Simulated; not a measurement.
YSb: the effect of functional

Crystal: YSb.

```xyz
2
Lattice="0.0000 3.1557 3.1557 3.1557 0.0000 3.1557 3.1557 3.1557 0.0000" Properties=species:S:1:pos:R:3 pbc="T T T"
Sb    0.0000    0.0000    0.0000
Y     3.1557    3.1557    3.1557
```

The cell isn't the ideal one: volume scaled by 1.06.

Alike in all runs:

```yaml
Program: an electronic-structure code
Task: single point
Potentials_or_basis: built-in PAW
k_mesh: 8 × 8 × 8
Occupations: fermi-dirac, width 0.05 eV
Spin: no spin polarisation
```

Task: One run gave: pressure -2.8 GPa. Which functional did it use?
A. r2SCAN
B. PBEsol
C. LDA

Result: A.

| functional | cutoff | pressure (GPa) |
| --- | --- | --- |
| LDA | 420 eV (not typed: the program's choice for these potentials) | -6.6 |
| PBEsol | 420 eV (not typed: the program's choice for these potentials) | -5.1 |
| r2SCAN | 500 eV (not typed: the program's choice for these potentials) | -2.8 |

Caveats: the PAW data sets come from PBE, with cores solved anew for the run's functional, which leaves a small shift of forces and pressure.

Cost: 3 timed runs behind this (inputs of 2 atoms) needed 0.69 to 3.2 s of wall time each, on 1 to 2 threads of Intel Xeon 6975P-C (Granite Rapids) or Intel Xeon at 2.3 GHz. The hosts were shared, and the program was a development build.
